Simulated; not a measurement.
## CaCd (Pm-3m) as a metal

```
Ca Cd
1.0
     3.77206    0.00000    0.00000
     0.00000    3.77206    0.00000
     0.00000    0.00000    3.77206
Ca Cd
1 1
Direct
  0.00000 0.00000 0.00000
  0.50000 0.50000 0.50000
```

Unless marked otherwise, the numbers come from PBEsol, all-electron LAPW, with spin-orbit coupling. k mesh 10×10×10, fine mesh 12×12×12, Fermi-Dirac smearing of 0.100 eV, basis error target 1 meV/atom. The cell was relaxed by PAW under this functional. The structure is one entry of a database and needn't be the stable phase.

Levels and slopes are solved on a 12×12×12 mesh, and each state is taken as quadratic over its cell.

Q: What is the density of states at the Fermi level, and which bare Sommerfeld coefficient follows?

A: N(E_F) = 0.645 states/eV/atom (both spins), so γ = (π²/3) k_B² N(E_F) = 1.52 mJ/(mol-atom K²) without electron-phonon or spin-fluctuation enhancement.

Q: What Drude plasma energy and σ/τ do the band velocities give?

A: (ħω_p,α)² = (e²/ε₀VN_k) Σ_nkσ (∂E/∂k_α)² δ(E − E_F) gives ħω_p = (5.44, 5.44, 5.44) eV along x, y, z, and σ/τ = ε₀ω_p² = 6.05×10²⁰ Ω⁻¹m⁻¹s⁻¹ along x. Weighted by the density of states, the mean Fermi speed is 0.636×10⁶ m/s; the surface has an area of 12.5 Å⁻² for each spin direction.

Q: Which bands cross the Fermi level, and what do they carry?

A: 

```tsv
band	filled part	N (states/eV/cell)	speed (10⁶ m/s)	5th to 95th percentile	area (Å⁻²)	filling
1	0.81	0.223	0.85	0.41 to 1.28	5.75	partly filled
2	0.81	0.223	0.85	0.41 to 1.28	5.75	partly filled
3	0.19	0.422	0.523	0.33 to 0.72	6.72	partly filled
4	0.19	0.422	0.523	0.33 to 0.72	6.72	partly filled
```

Q: Map the plane k₃ = 0 of the mesh: how many bands lie under the Fermi level at each point, counted from the least on the plane?

A: k₁ runs to the right and k₂ upwards, each from −½ to ½ with 0 in the middle (the axes needn't be at right angles):
```
442222222224
222222222222
222002220022
222000000022
222200000222
222200000222
222200000222
222000000022
222002220022
222222222222
442222222224
442222222224
```

Q: What does PAW give for the same cell?

A: N(E_F) = 0.645 states/eV/atom and ħω_p,x = 5.44 eV.

Limits of these numbers: these sums move with the mesh, by several per cent and more for small sheets; the frozen-core PAW files of the compared runs were fitted under PBE, their cores solved anew for this functional.

Timing: of two timed runs behind this (PBEsol band structure with spin-orbit coupling; inputs of 2 atoms), the shorter needed 25 s of wall time and the longer 72 s, on one thread of Intel Xeon 6975P-C (Granite Rapids). Launch command: `dft run input.yaml --threads 1 --pin off --max-ram 3072MiB --backend cpu --events-out ev --progress --plain --runs-dir out`. The hosts were shared, so the times are rough. The program was a development build.
